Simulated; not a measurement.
Input and command of a calculation (plane waves; scalar-relativistic PAW potentials unless the input names others):

```yaml
crystal:
  lattice:
    - [4.0162802775, 2.3188004994, 3.428781322]
    - [-4.0162802775, 2.3188004994, 3.428781322]
    - [0.0, -4.6376009987, 3.428781322]
  atoms:
    - { symbol: Cs, position: [-0.0020852385, -0.0020852385, -0.0020852385] }
    - { symbol: Ge, position: [0.4757297853, 0.4757297853, 0.4757297853] }
    - { symbol: Br, position: [0.0305122872, 0.506921583, 0.506921583] }
    - { symbol: Br, position: [0.506921583, 0.506921583, 0.0305122872] }
    - { symbol: Br, position: [0.506921583, 0.0305122872, 0.506921583] }
basis:
  ecutwfc: "400 K"
kpoints:
  mp_grid: { grid: [6, 6, 6] }
hamiltonian:
  xc: pbe
scf:
  occupations: { method: gaussian, width: 0.02 }
  max_iter: 80
output:
  forces: true
  eigenvalues: true
  stress: true
```

```bash
dft run input.yaml --threads 4 --pin off --max-ram 9216MiB --backend cpu --events-out ev --progress --plain --runs-dir out
```

Q: Will this input run?

A: The program refuses it, because of a cutoff in the wrong unit (basis.ecutwfc: 420 → "400 K"). With the sound run's settings it is accepted.

Abridged log:
```
Error: inconsistent input (basis.ecutwfc, kpoints): the smallest per-k basis holds n_pw = 0 plane waves (k-point 1, counted from 0 among those solved) but the deck needs at least 23 band(s) per channel, and no run solves more bands than the smallest per-k basis has plane waves; raise basis.ecutwfc until the smallest per-k basis, which caps the automatic band count, holds at least 23 plane waves
```